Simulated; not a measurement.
## Deforming BaO

```
Ba O
1.0
     0.00000    2.75000    2.75000
     2.75000    0.00000    2.75000
     2.75000    2.75000    0.00000
Ba O
1 1
Cartesian
  0.0000 0.0000 0.0000
  2.7500 2.7500 2.7500
```

Atoms are numbered in the order listed.

The cell comes from COD entry 5910030, which wasn't checked; take it as a given geometry. It differs from other determinations.

No spin–orbit coupling, which matters for the heavy atoms here.

These are results of an electronic-structure code, DFT, LDA, all-electron PAW with datasets made for the crystal, scalar-relativistic, not measurements.

Sampling and basis: a Γ-centred 8×8×8 k mesh, Fermi–Dirac smearing of 0.02 eV, cutoff 320 eV (chosen by the program for this cell), no spin polarisation.

The unchanged cell is at -2.85 GPa.

x, y and z are the Cartesian axes of the cell as listed; fractional coordinates follow a strain, and an engineering shear is twice the off-diagonal strain component.

Vzz stands for the principal value of largest size of the field-gradient tensor, whatever its axis.

No spin–orbit coupling: at heavy atoms the gradients can be off by tens of per cent for that reason.

**Question.** With this change (equal xy, yz and zx engineering shear strains of -3 %), what becomes of the energy and stress and field gradients and gap?

**Answer.** Energy change +6 meV/atom; stress change (xx, yy, zz, yz, xz, xy) -0.06, -0.06, -0.06, 0.98, 0.98, 0.98 GPa, compression positive; Vzz in 10²¹ V/m²: Ba1 0 → 4.26 (η = 0.00), O2 0 → -0.09 (η = 0.00); gap on the k mesh 1.83 → 1.83 eV.

With equal xy, yz and zx engineering shear strains of -1 %: energy change under 1 meV/atom; stress change (xx, yy, zz, yz, xz, xy) -0.01, -0.01, -0.01, 0.35, 0.35, 0.35 GPa, compression positive; Vzz in 10²¹ V/m²: Ba1 0 → 1.45 (η = 0.00), O2 0 → -0.04 (η = 0.00); gap on the k mesh 1.83 → 1.83 eV.

**Question.** With this change (equal xy, yz and zx engineering shear strains of +2 %), what becomes of the energy and stress and field gradients and gap?

**Answer.** Energy change +3 meV/atom; stress change (xx, yy, zz, yz, xz, xy) -0.02, -0.02, -0.02, -0.75, -0.75, -0.75 GPa, compression positive; Vzz in 10²¹ V/m²: Ba1 0 → -2.98 (η = 0.00), O2 0 → 0.10 (η = 0.00); gap on the k mesh 1.83 → 1.83 eV.

**Question.** With this change (equal xy, yz and zx engineering shear strains of -2 %), what becomes of the energy and stress and field gradients and gap?

**Answer.** Energy change +3 meV/atom; stress change (xx, yy, zz, yz, xz, xy) -0.03, -0.03, -0.03, 0.67, 0.67, 0.67 GPa, compression positive; Vzz in 10²¹ V/m²: Ba1 0 → 2.87 (η = 0.00), O2 0 → -0.07 (η = 0.00); gap on the k mesh 1.83 → 1.83 eV.

**Question.** With this change (equal xy, yz and zx engineering shear strains of +1 %), what becomes of the energy and stress and field gradients and gap?

**Answer.** Energy change under 1 meV/atom; stress change (xx, yy, zz, yz, xz, xy) -0.01, -0.01, -0.01, -0.37, -0.37, -0.37 GPa, compression positive; Vzz in 10²¹ V/m²: Ba1 0 → -1.48 (η = 0.00), O2 0 → 0.04 (η = 0.00); gap on the k mesh 1.83 → 1.83 eV.

**Question.** With this change (equal xy, yz and zx engineering shear strains of +3 %), what becomes of the energy and stress and field gradients and gap?

**Answer.** Energy change +6 meV/atom; stress change (xx, yy, zz, yz, xz, xy) -0.06, -0.06, -0.06, -1.16, -1.16, -1.16 GPa, compression positive; Vzz in 10²¹ V/m²: Ba1 0 → -4.50 (η = 0.00), O2 0 → 0.15 (η = 0.00); gap on the k mesh 1.83 → 1.83 eV.

Timing: 7 timed runs behind this (inputs of 2 atoms) took 5.9 to 6.7 s of wall time each (median 6.5 s), on one thread of Intel Xeon 6975P-C (Granite Rapids). Launch command: `dft run input.yaml --threads 1 --pin off --max-ram 3072MiB --backend cpu --events-out ev --progress --plain --runs-dir out`. The hosts were shared, and the program was a development build.
